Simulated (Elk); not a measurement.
Crystal: Se.

```
Se
1.0
     4.36620    0.00000    0.00000
    -2.18310    3.78124    0.00000
     0.00000    0.00000    4.95360
Se
3
Direct
  0.77460 0.77460 0.00000
  0.00000 0.22540 0.66667
  0.22540 0.00000 0.33333
```

Base run:

* Program: Elk 11.2.3 (patched build)
* Functional: PBE
* Potentials or basis: APW+lo
* rgkmax: 8
* k mesh: 7 × 7 × 6
* Occupations: fermi-dirac, width 0.05 eV
* Spin: no spin polarisation

Its results: band gap on the k mesh 1.21 eV, indirect (least direct gap 1.47 eV); largest force 0.443 eV/Å.

Q: The run is repeated on the same cell with these changes: functional from PBE to LDA. What comes out?

A: Band gap on the k mesh 1.09 eV, indirect (least direct gap 1.39 eV); largest force 0.254 eV/Å.

Caveats: the mesh misses the band edges, which the band path finds closer together; some core charge leaks from the spheres; forces at this basis size can be off by some per cent (some runs).

Wall-clock times with 3 atoms in the input: LDA band structure, 50 s; PBE band structure, 51 s. They ran on 8 threads of Arm Neoverse V2. Launch command: `OMP_NUM_THREADS=8 elk`. This isn't a like-for-like benchmark. The hosts were shared with other jobs, which can slow a run.
